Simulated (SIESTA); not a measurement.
**BeCo under changes of volume**

One of the cells (9.026 Å³/atom); the others are scaled copies at fixed shape and fractional positions:

```
Co Be
1.0
     2.62326    0.00000    0.00000
     0.00000    2.62326    0.00000
     0.00000    0.00000    2.62326
Co Be
1 1
Direct
  0.50000 0.50000 0.50000
  0.00000 0.00000 0.00000
```

```yaml
Program: SIESTA 5.4.2
Functional: PBE
Potentials_or_basis: PseudoDojo 0.4 standard (PBE files)
Basis: DZP (energy shift 0.003 Ry; two zetas on semicore shells)
Grid_cutoff: 800 Ry
Energy_shift: 0.003 Ry
k_mesh: 10 × 10 × 10
Occupations: fermi-dirac, width 0.05 eV
Spin: collinear spin, ferromagnetic start
Starting_moments: "[2.0, 0.0] μB"
```

| volume (Å³/atom) | energy over the lowest point (meV/atom) | pressure (GPa) | moment (μB per cell) |
| --- | --- | --- | --- |
| 8.318 | 23.09 | 9.7 | 0.43 |
| 8.495 | 9.71 | 12.9 | 0.45 |
| 8.672 | 0.00 | 2.8 | 0.47 |
| 9.026 | 17.60 | -11.0 | 0.51 |
| 9.203 | ? | ? | ? |
| 9.380 | 32.95 | -8.2 | 0.54 |

What does the run at 9.203 Å³/atom give?

Energy over the lowest point 26.47 meV/atom; pressure -5.4 GPa; moment 0.52 μB per cell.

The energies don't lie on one smooth curve, so no fit is given. The run at 9.380 Å³/atom lies farthest off, from a change of basis, grid or state.

Energies are extrapolated to zero smearing.

Caveats: short orbitals over semicore shells can move pressures by several GPa; the basis of atomic orbitals isn't converged, which shifts pressures, moduli and gaps.

Time and hardware: 6 timed runs behind this (PBE single point; inputs of 2 atoms) took 2.1 to 3.6 min of wall time each (median 2.5 min), on one thread of Arm Neoverse V2. Launch command of the longest: `siesta < BeCo.fdf > BeCo.out 2>&1`. The hosts were shared with other jobs.
